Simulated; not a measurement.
# YbAl2 (Fd-3m): relaxation of cell and atoms with PBEsol

Aim: the relaxation of cell and atoms of YbAl2 with PBEsol.

Everything below comes from runs of the program. Logs are shortened: lines on timing, memory, paths and dates and some standing lists are left out, and cuts for length are marked.

## (1) Starting point

It takes space group Fd-3m (No. 227, cubic). The conventional cell has a = 7.973 Å, b = 7.973 Å, c = 7.973 Å, α = 90.00°, β = 90.00°, γ = 90.00°. Yb (site symmetry -43m) is surrounded by 12 Al at 3.31 Å and 4 Yb at 3.45 Å. Al (site symmetry -3m) is surrounded by 6 Al at 2.82 Å.

The cell is a database's computed one.

## (2) Relaxation of cell and atoms, PBEsol, collinear spin, ferromagnetic start

The input, input.yaml:

```yaml
crystal:
  lattice:
    - [0.0, 3.986526, 3.986526]
    - [3.986526, 0.0, 3.986526]
    - [3.986526, 3.986526, 0.0]
  atoms:
    - { symbol: Yb, position: [0.5, 0.5, 0.5], spin: 1.0 }
    - { symbol: Yb, position: [0.75, 0.75, 0.75], spin: 1.0 }
    - { symbol: Al, position: [0.125, 0.125, 0.125] }
    - { symbol: Al, position: [0.625, 0.125, 0.125] }
    - { symbol: Al, position: [0.125, 0.125, 0.625] }
    - { symbol: Al, position: [0.125, 0.625, 0.125] }
hamiltonian:
  xc: pbesol
  pseudopotentials: { kind: paw }
magnetization:
  spin_polarized: true
kpoints:
  mp_grid: { grid: [6, 6, 6] }
scf:
  occupations: { method: fermi_dirac, width: 0.05 }
output:
  forces: true
  stress: true
  eigenvalues: true
relax:
  f_tol: 0.01
  max_steps: 40
  cell: { stress_tol: 0.05 }
```

Potentials or basis: built-in PAW.

Launch:

```sh
> dft run input.yaml --threads 2 --pin off --max-ram 5632MiB --backend cpu --events-out ev --progress --plain --runs-dir out
```

Standard output:

```text
Warning: where an SCF of this run starts from atoms to list the orders of its open shells, Yb (sites 0, 1, from 0) starts with 0.44 μB on its 4f shell and 0.44 μB on its 5d shell, in the place of the 1.00 μB that the deck gives it: its open shells can hold no more by Hund's first rule. To start from spheres of the given moment, type scf.initial_density.shell_occupations: []
Warning: RAYON_NUM_THREADS=2 ignored (pool sized by the plan → 2); use --threads N
Engine: dft, aarch64-unknown-linux-gnu
Pseudopotentials: kind: paw
Pseudopotential: Yb, paw, valence charge 24, recommended cutoff 420 eV (normal), Yb.paw
Pseudopotential: Al, paw, valence charge 3, recommended cutoff 420 eV (normal), Al.paw
Functional definition: PBEsol
  exchange = pbesol_x
  correlation = pbesol_c
Crystal: 6 atoms, lattice volume = 126.711 Å³
Basis set: ecut = 420 eV, 2445 PW (Γ), exchange–correlation on 80×80×80 points (8 copies of the dense FFT grid, shifted against one another)
Bands: 38, of which v1, the nominal top of the filled ones, is band 30 counted from 1 (29 counted from 0)
Symmetry: 48 space group operations
Space group: Fd-3m (ITA 227), of the structure as read, at distance tolerance 5.0e-5 Å
Magnetic group: BNS 227.128 (UNI 1630), of the structure as read, at distance tolerance 5.0e-5 Å
k-points: 16 of 216
Non-local potential: Yb, projectors of the file, l = 0: 3, l = 1: 2, l = 2: 2, l = 3: 3
Non-local potential: Al, projectors of the file, l = 0: 2, l = 1: 2, l = 2: 1
PAW form: soft (Blöchl's): semilocal exchange-correlation on the pseudo side does not see the compensation charge
PAW frozen core: Yb, regenerated for the run's functional, and the local potential with it (the file was generated under x = pbe(κ = 0.804, μ = 0.2195149727645171), c = pbe(β = 0.06672455060314922))
PAW frozen core: Al, regenerated for the run's functional, and the local potential with it (the file was generated under x = pbe(κ = 0.804, μ = 0.2195149727645171), c = pbe(β = 0.06672455060314922))
PAW one-centre angular grid: Yb, 590 points (default); XC on 64 Gauss nodes
PAW one-centre angular grid: Al, 110 points (default); XC on 64 Gauss nodes
Initial density: superposition of atomic densities (chi_scale 0.1, normalization cell)
Starting moments: Σ|m| = 2 μB on 2 of 6 sites
Initial wavefunctions: pseudopotential atomic-orbital guess
Functional: x = pbesol(κ = 0.804, μ = 0.12345679012345678), c = pbesol(β = 0.046)
iter 1 solved again at ethr=2.29e-3 eV; its pass at ethr=3.10e-3 eV (dr2=1.38e0 eV) is discarded
SCF iter   1: F=—  HF=-29454.032658 eV  |F-HF|=—  |Δ(HF+E_count)|=         —  Δρ=3.13e-2 (↑3.13e-2 ↓1.19e-2)  dr2=1.38e0  dr2_m=4.01e-1  M=0.613 μB ∫|m|=0.613 μB  β_m=0.30  ethr=2.29e-3  ⟨swp⟩=1.0  Hψ=7294  notcnv=0
Mixer restart at iter 1: flushing history
preconditioner: auto → Kerker (q_TF=auto, 2.409 Å⁻¹)  [metal: Δε(μ)=0.014 eV  Ē_g=8.465 eV  σ=0.050 eV  W_gap=0.07  n_scr=26 (ndim 8)  ℏωp=24.7 eV  f_vac=0.000  D(μ)=7.80/eV (n_scr^D=64)]
spin=Collinear: Kerker preconditioning applied to the charge; magnetization (m = ρ↑ − ρ↓) channel mixes plain (no charge-response kernel on spin).
SCF iter   2: F=—  HF=-29453.864051 eV  |F-HF|=—  |Δ(HF+E_count)|=   1.69e-1  Δρ=1.92e-2 (↑1.92e-2 ↓1.36e-2)  dr2=5.22e-1  dr2_m=2.42e-1  M=0.535 μB ∫|m|=0.535 μB  β_m=0.51  ethr=2.29e-3  ⟨swp⟩=2.9  Hψ=2077  notcnv=0
SCF iter   3: F=—  HF=-29453.842459 eV  |F-HF|=—  |Δ(HF+E_count)|=   2.16e-2  Δρ=1.55e-2 (↑1.55e-2 ↓4.55e-3)  dr2=4.19e-1  dr2_m=7.04e-2  M=0.349 μB ∫|m|=0.349 μB  β_m=0.49  ethr=8.70e-4  ⟨swp⟩=2.9  Hψ=2285  notcnv=0  defer=42
SCF iter   4: F=—  HF=-29453.657632 eV  |F-HF|=—  |Δ(HF+E_count)|=   1.85e-1  Δρ=4.35e-3 (↑1.10e-3 ↓4.35e-3)  dr2=2.08e-2  dr2_m=4.29e-3  M=0.105 μB ∫|m|=0.105 μB  β_m=0.74  ethr=6.98e-4  ⟨swp⟩=3.9  Hψ=2576  notcnv=0  defer=44
SCF iter   5: F=—  HF=-29453.681533 eV  |F-HF|=—  |Δ(HF+E_count)|=   2.39e-2  Δρ=2.46e-3 (↑1.82e-3 ↓2.46e-3)  dr2=2.11e-2  dr2_m=1.56e-4  M=0.044 μB ∫|m|=0.044 μB  β_m=0.87  ethr=3.46e-5  ⟨swp⟩=2.4  Hψ=2317  notcnv=0  defer=42
SCF iter   6: F=—  HF=-29453.698988 eV  |F-HF|=—  |Δ(HF+E_count)|=   1.75e-2  Δρ=1.35e-3 (↑3.23e-4 ↓1.35e-3)  dr2=3.68e-3  dr2_m=4.59e-4  M=0.024 μB ∫|m|=0.024 μB  β_m=0.92  ethr=3.46e-5  ⟨swp⟩=2.5  Hψ=2423  notcnv=0  defer=44
[... 76 lines left out ...]
SCF iter   7: F=—  HF=-29453.829516 eV  |F-HF|=—  |Δ(HF+E_count)|=   1.12e-8  Δρ=4.61e-7 (↑4.59e-7 ↓4.61e-7)  dr2=9.72e-10  dr2_m=1.30e-15  M=0.000 μB ∫|m|=0.000 μB  β_m=0.96  ethr=3.02e-12  ⟨swp⟩=3.0  Hψ=2616  notcnv=0
SCF iter   8: F=—  HF=-29453.829516 eV  |F-HF|=—  |Δ(HF+E_count)|=   2.15e-9  Δρ=4.39e-8 (↑4.39e-8 ↓4.39e-8)  dr2=1.07e-11  dr2_m=2.11e-18  M=-0.000 μB ∫|m|=0.000 μB  β_m=0.98  ethr=1.62e-12  ⟨swp⟩=3.1  Hψ=2644  notcnv=0
SCF iter   9: F=-29453.829516 eV  HF=-29453.829516 eV  |F-HF|=1.09e-11  |Δ(HF+E_count)|=  2.18e-11  Δρ=1.16e-8 (↑1.15e-8 ↓1.16e-8)  dr2=6.25e-13  dr2_m=1.90e-18  M=0.000 μB ∫|m|=0.000 μB  ethr=1.00e-12  ⟨swp⟩=4.1  Hψ=5435  notcnv=0
the starting moments were not kept: the SCF closed with an absolute magnetisation of 7.3e-9 μB, where they sum to 2 μB in size (2 sites). That is at most 0.1 of that sum. Measured as dr2_m measures the in/out step, that magnetisation stands 3.5e-18 eV from none, at or under the dr2_threshold of 6.0e-11 eV: it is no larger than a step whose dr2_m would equal this threshold.
SCF 5 converged in 9 iterations: F = -29453.829516 eV  dr2 = 6.25e-13
relax step   5: F+E_penalty+E_count = -29453.82951594 eV  Δ(F+E_penalty+E_count) = +1.951e-3 eV  max|allowed force component| = 3.939e-17 eV/Å  Δτ_max = 0.0000 Å  P = -0.034 GPa  Ω = 117.944 Å³  stress off target by 3.43e-2 GPa  SCF on the basis re-selected at this cell (its energy is not comparable with the rows above)  (9 SCF iters)
basis re-selected at this cell: Δ(F+E_penalty+E_count) = +1.951e-3 eV, ΔP = -0.028 GPa vs the last step (what re-selecting the basis moved, of the pressure what is left beyond the Pulay correction that the steps carried, after the strain that the cell walked since its last selection, with what the two solves' SCF thresholds leave and, on support functions, any second-order correction that the steps lacked; it is no measure of the basis error at this ecutwfc). This SCF's stress stands 3.43e-2 GPa from its target on what of the cell is left free (relax.cell.stress_tol is 5.00e-2 GPa) and its largest allowed force component is 3.94e-17 eV/Å (relax.f_tol is 1.00e-2 eV/Å): within both
SCF converged after 9 iterations
Magnetization: 0.0000 μB (30.0000 up, 30.0000 down)
Absolute magnetization: 0.0000 μB (∫|ρ↑−ρ↓|, with the PAW one-centre terms)
Spin contamination: 0.0000 ħ² per cell (⟨S²⟩ above its minimum at these occupations)
Per-site moments (μB) at R_I (Å): [(1.520157364437702e-9, 1.3313002443699922), (1.5201577206896993e-9, 1.3313002443699922), (2.938490783190389e-10, 1.135336663136326), (2.9384920304786926e-10, 1.135336663136326), (2.9384921076838903e-10, 1.135336663136326), (2.938493620142875e-10, 1.135336663136326)]
Free energy (F): -29453.829516 eV
Harris-Foulkes:  -29453.829516 eV  (|F-HF|=1.09e-11)
Internal energy: -29453.770682 eV  (E = F + TS)
E sigma→0 (E₀):  -29453.800099 eV
Entropy (-TS):   -0.058834 eV (-9.806 meV/atom)
Fermi energy:    10.767975 eV
--- Per-component energies (eV) ---
  E_band       = 87.277615
  E_kinetic    = 815.247466
  E_local      = -14026.219385  (includes V_loc(G=0)·N_el)
  E_nonlocal   = 1129.241448
  E_hartree    = 6233.099389
  E_xc         = -487.844501
  E_vxc        = -530.194336  (∫ρ·V_xc dr)
  E_paw        = -16281.046344  (= ΣΔE_a)
  E_vpaw       = 233.003754  (= ΣTr[D̂ρ^β])
  E_aug_tail   = -0.000005  (compensation charges beyond the density's cutoff)
  E_ewald      = -6838.583694
  E_core_change = 2.334944  (= ΣΔE_core)
  E_smearing   = -0.058834  (= −TS)
  E_closure    = -0.000000  (closes the sum)
  Σ components = -29453.829516   (vs F -29453.829516, Δ=0.00e0)
--- Forces (eV/Å), atoms counted from 1 ---
  atom   1  Yb    -0.00000000    -0.00000000    -0.00000000
  atom   2  Yb     0.00000000     0.00000000     0.00000000
  atom   3  Al    -0.00000000     0.00000000     0.00000000
  atom   4  Al     0.00000000    -0.00000000    -0.00000000
  atom   5  Al    -0.00000000     0.00000000    -0.00000000
  atom   6  Al    -0.00000000    -0.00000000     0.00000000
  max |Σ_I F_I| component: 2.31e-18 eV/Å
--- Stress (GPa, compression-positive) ---
       -0.034295      -0.000000      -0.000000
       -0.000000      -0.034295      -0.000000
       -0.000000      -0.000000      -0.034295
  P = ⅓ Tr σ = -0.0343 GPa (-0.343 kbar)
--- Band table (eV; the first three rows and the last of 32) ---
  k-point 0 ↑: bands = ["-40.5408", "-40.5008", "-12.9692", "-12.9692", "-12.9692", "-12.7429", "-12.7429", "-12.7429", "1.4016", "6.9919", "8.2123", "8.2123", "8.2123", "8.5225", "8.5225", "8.5225", "9.1206", "9.1206", "10.1675", "10.2947", "10.2947", "10.2947", "10.3843", "10.3843", "10.3843", "10.3845", "10.3845", "10.3845", "10.4042", "10.4042", "10.4042", "10.4404", "11.1429", "13.8386", "13.8386", "13.8386", "16.0393", "16.0393"]
  k-point 1 ↑: bands = ["-40.5388", "-40.5027", "-12.9770", "-12.9770", "-12.9707", "-12.7445", "-12.7352", "-12.7352", "1.6200", "6.1009", "7.7075", "7.7223", "7.7223", "8.7754", "8.7754", "9.5208", "9.6326", "9.6326", "10.2642", "10.2965", "10.2969", "10.2969", "10.3539", "10.3717", "10.3717", "10.4031", "10.4048", "10.4134", "10.4134", "10.4283", "10.4283", "10.4920", "11.9846", "12.9532", "13.8952", "13.8952", "15.2204", "15.2204"]
  k-point 2 ↑: bands = ["-40.5340", "-40.5076", "-12.9912", "-12.9912", "-12.9749", "-12.7463", "-12.7210", "-12.7210", "2.2231", "4.7586", "7.2884", "7.2884", "7.3346", "9.0309", "9.0309", "10.1901", "10.1901", "10.2751", "10.3002", "10.3016", "10.3016", "10.3059", "10.3298", "10.3663", "10.3663", "10.3961", "10.4008", "10.4387", "10.4387", "10.7600", "10.7600", "10.9623", "12.0851", "13.6484", "13.8791", "13.8791", "14.2823", "14.2823"]
  k-point 15 ↓: bands = ["-40.5208", "-40.5208", "-13.0288", "-13.0288", "-12.8609", "-12.8609", "-12.6866", "-12.6866", "3.5944", "3.5944", "6.1529", "6.1529", "8.5623", "8.5623", "9.9447", "9.9447", "10.2541", "10.2541", "10.2689", "10.2689", "10.3349", "10.3349", "10.3403", "10.3403", "10.3695", "10.3695", "10.4177", "10.4177", "10.6329", "10.6329", "11.7973", "11.7973", "12.7230", "12.7230", "13.7070", "13.7070", "14.4962", "14.4962"]
--- Relaxed structure (4 steps of the walk, 4 accepted, 1 SCFs on fresh bases) ---
  F+E_penalty+E_count = -29453.82951594 eV   max|allowed force component| = 3.939e-17 eV/Å   (the final SCF, on the basis selected at the relaxed cell)
  cell:  # Å, volume = 117.9443 Å³
    - [-5.095372032895591e-34, 3.892384259071046, 3.892384259071046]
    - [3.892384259071046, -2.9935310693261594e-34, 3.892384259071046]
    - [3.892384259071046, 3.892384259071046, -5.541217085773955e-34]
  atoms:
    - { symbol: Yb, position: [0.5, 0.5, 0.5] }
    - { symbol: Yb, position: [0.75, 0.75, 0.75] }
    - { symbol: Al, position: [0.125, 0.125, 0.125] }
    - { symbol: Al, position: [0.625, 0.125, 0.125] }
    - { symbol: Al, position: [0.125, 0.125, 0.625] }
    - { symbol: Al, position: [0.125, 0.625, 0.125] }
```

Wall time 42 s (2 threads of Arm Neoverse V1, shared host); peak memory 0.49 GiB.

What came out:

```yaml
Free_energy: -29453.8295 eV
Relaxed_volume: 19.66 Å³/atom
Relaxed_cell: a = 5.505 Å, b = 5.505 Å, c = 5.505 Å, α = 60.00°, β = 60.00°, γ = 60.00°
Space_group_after_relaxing_to_0.05_Å: Fd-3m (No. 227)
Energy_gained_by_relaxing: 21.2 meV/atom
Ionic_steps: 5
Pressure_after_relaxing: 0.0 GPa
Band_gap_on_the_k_mesh: none (metal or under the smearing width)
Net_moment: 0.00 μB per cell
Absolute_moment: 0.00 μB per cell
```

The path:
| step | energy change (eV) | largest force (eV/Å) | volume (Å³) |
| --- | --- | --- | --- |
| 1 | 0.0000 | 0.0000 | 126.71 |
| 2 | -0.1177 | 0.0000 | 115.41 |
| 3 | -0.1290 | 0.0000 | 118.24 |
| 4 | -0.1292 | 0.0000 | 117.94 |
| 5 | -0.1273 | 0.0000 | 117.94 |

Final structure:
```xyz
6
Lattice="0.0000 3.8924 3.8924 3.8924 0.0000 3.8924 3.8924 3.8924 0.0000" Properties=species:S:1:pos:R:3 pbc="T T T"
Yb    3.8924    3.8924    3.8924
Yb    5.8386    5.8386    5.8386
Al    0.9731    0.9731    0.9731
Al    0.9731    2.9193    2.9193
Al    2.9193    2.9193    0.9731
Al    2.9193    0.9731    2.9193
```

Levels at points of the mesh, in eV from the Fermi level:
Spin up:
```
             k point  band 27  band 28  band 29  band 30  band 31  band 32  band 33  band 34
  (0.00, 0.00, 0.00)    -0.38    -0.38    -0.36    -0.36    -0.36    -0.33     0.37     3.07
 (0.00, 0.00, -0.50)    -0.37    -0.32    -0.32    -0.02     0.40     0.40     2.19     2.47
(0.00, -0.50, -0.50)    -0.36    -0.36     0.76     0.76     1.29     1.29     1.49     1.49
```
Spin down:
```csv
k point,band 26,band 27,band 28,band 29,band 30,band 31,band 32,band 33,band 34,band 35
"(0.00, 0.00, 0.00)",-0.38,-0.38,-0.38,-0.36,-0.36,-0.36,-0.33,0.37,3.07,3.07
"(0.00, 0.00, -0.50)",-0.39,-0.37,-0.32,-0.32,-0.02,0.40,0.40,2.19,2.47,2.47
"(0.00, -0.50, -0.50)",-0.39,-0.36,-0.36,0.76,0.76,1.29,1.29,1.49,1.49,1.69
```

Caveat: the plane-wave basis is chosen anew once the cell has moved, so the energies of steps on either side of that aren't comparable; spin-orbit coupling is left out, which moves the levels of the heavy elements; without U or exact exchange the f levels are misplaced, which can shift volumes; the PAW data sets come from PBE, with cores solved anew for the run's functional, which leaves a small shift of forces and pressure; the starting moments weren't kept. The state reached can hang on the start; a lower one may exist.

## (3) For comparison

An earlier run on the cell as given: functional PBEsol; potentials or basis built-in PAW; cutoff 420 eV (not typed: the program's choice for these potentials); k mesh 6 × 6 × 6; occupations fermi-dirac, width 0.05 eV; collinear spin, ferromagnetic start; starting moments [1.0, 1.0, 0.0, 0.0, 0.0, 0.0] μB.

* Pressure: -4.3 GPa
* Band gap on the k mesh: none (metal or under the smearing width)
* Net moment: 0.00 μB per cell
* Absolute moment: 0.00 μB per cell
